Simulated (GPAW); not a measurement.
InCo3N in GPAW: the effect of functional

The system is InCo3N.

```
CELL_PARAMETERS angstrom
3.82710 0.00000 0.00000
0.00000 3.82710 0.00000
0.00000 0.00000 3.82710
ATOMIC_POSITIONS crystal
In 0.00000 0.00000 0.00000
Co 0.00000 0.50000 0.50000
Co 0.50000 0.00000 0.50000
Co 0.50000 0.50000 0.00000
N 0.50000 0.50000 0.50000
```

The cell comes from a database or a generator and needn't be the stable form of this composition.

Alike in all runs:

| Property | Result |
| --- | --- |
| Program | GPAW 26.7.0 |
| Task | band structure |
| Cutoff | 800 eV |
| Basis | pw |
| k mesh | 5 × 5 × 5 |
| Occupations | fermi-dirac, width 0.05 eV |
| Spin | collinear spin, ferromagnetic start |
| Starting moments | [0.0, 2.0, 2.0, 2.0, 0.0] μB |

```csv
functional,potentials or basis,pressure (GPa),moment (μB)
LDA,the program's PAW data sets (release 1.2.1) made for this functional,-12.9,2.30
PBEsol,PAW data sets generated in the run's folder for this functional,-5.2,2.61
RPBE,the program's PAW data sets (release 1.2.1) made for this functional,?,?
revPBE,the program's PAW data sets (release 1.2.1) made for this functional,8.1,2.87
BLYP,PAW data sets generated in the run's folder for this functional,12.9,2.63
r2SCAN,GPAW PAW data sets (gpaw-data 1.2.1),0.2,3.34
```

Q: What does the run with functional RPBE give?

A: Pressure 9.6 GPa; moment 2.90 μB.

Caveats: the PAW data sets were made with another functional, which shifts forces and pressure a little (some runs).

Runs at the PBE level aren't shown here.

Wall-clock times with 5 atoms in the input: PBEsol band structure, 3.7 min; revPBE band structure, 3.7 min; RPBE band structure, 3.7 min; LDA band structure, 4 min; BLYP band structure, 4.4 min; r2SCAN band structure, 8.6 min. They ran on one thread of Arm Neoverse V2. This isn't a like-for-like benchmark. The hosts were shared with other jobs.
